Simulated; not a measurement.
Structure: KAsO4H2 (Fdd2) from a database structure, at its r2SCAN minimum. Around K lie 8 O at 2.77–2.97 Å; around H lie 2 O at 1.03–1.51 Å; around As lie 4 O at 1.66–1.74 Å; around O lie 1 H at 1.03 Å and 1 As at 1.74 Å and 2 K at 2.83–2.97 Å; around O lie 1 H at 1.51 Å and 1 As at 1.66 Å and 2 K at 2.77–2.91 Å.

Space group Fdd2 (No. 43). a = 10.761 Å, b = 10.892 Å, c = 7.124 Å, α = 90.00°, β = 90.00°, γ = 90.00°

| atom | site | symmetry | x | y | z |
| --- | --- | --- | --- | --- | --- |
| K | 8a | ..2 | 0.0000 | 0.5000 | 0.4980 |
| H | 16b | 1 | 0.9384 | 0.2792 | 0.1267 |
| As | 8a | ..2 | 0.2500 | 0.2500 | 0.7676 |
| O | 16b | 1 | 0.3713 | 0.7120 | 0.1179 |
| O | 16b | 1 | 0.0384 | 0.3761 | 0.1406 |

4 runs of a plane-wave code on this cell differ in the functional (and in the settings that go with it). Levels are in eV from each run's valence top; v1 is the last filled band, c1 the first empty one.

Run A, mean stress -0.2 GPa (compression positive):
```tsv
point	v2	v1	c1	c2
Γ	-0.20	0.00	6.08	8.73
T	-0.06	-0.06	7.85	7.85
Z	-0.21	-0.21	8.07	8.07
Y	-0.11	-0.11	7.83	7.83
Λ₀	-0.22	-0.19	8.03	8.08
G₀	-0.11	-0.11	7.96	7.96
```

Run B, mean stress +4.3 GPa (compression positive):
```tsv
point	v2	v1	c1	c2
Γ	-0.20	0.00	4.27	6.52
T	-0.07	-0.07	5.84	5.84
Z	-0.20	-0.20	5.96	5.96
Y	-0.10	-0.10	5.82	5.82
Λ₀	-0.22	-0.18	5.93	5.97
G₀	-0.11	-0.11	5.91	5.91
```

Run C, mean stress -0.2 GPa (compression positive):
```tsv
point	v2	v1	c1	c2
Γ	-0.20	0.00	6.85	9.52
T	-0.06	-0.06	8.63	8.63
Z	-0.21	-0.21	8.85	8.85
Y	-0.11	-0.11	8.61	8.61
Λ₀	-0.23	-0.19	8.82	8.86
G₀	-0.11	-0.11	8.74	8.74
```

Run D, mean stress 0.0 GPa (compression positive):
```tsv
point	v2	v1	c1	c2
Γ	-0.20	0.00	4.85	7.27
T	-0.06	-0.06	6.50	6.50
Z	-0.20	-0.20	6.67	6.67
Y	-0.11	-0.11	6.49	6.49
Λ₀	-0.22	-0.18	6.64	6.68
G₀	-0.11	-0.11	6.59	6.59
```

Problem. Match the runs to PBE, r2SCAN, HSE06, PBE0.

Solution. A is HSE06, B is PBE, C is PBE0, D is r2SCAN. In order of the gap: PBE 4.27, r2SCAN 4.85, HSE06 6.08, PBE0 6.85 eV.

(Simulation; spin polarisation is off.)

The runs are scalar-relativistic, without spin-orbit coupling.

The program warns that its thresholds are loose for a hybrid's stress.

The meshes of the hybrids are coarse, so their gaps aren't converged to the digits shown.

Wall times with 16 atoms in the input: PBE band structure, 23 s; r2SCAN single point, 25 s; r2SCAN relaxation, 36 s; PBE relaxation, 54 s; PBE0 single point, 2.8 min; HSE06 single point, 3.1 min. They ran on one NVIDIA H100 GPU, with 2 threads of AMD EPYC 7R13 (Zen 3). This isn't a like-for-like benchmark. The hosts were shared, and the program was a development build.
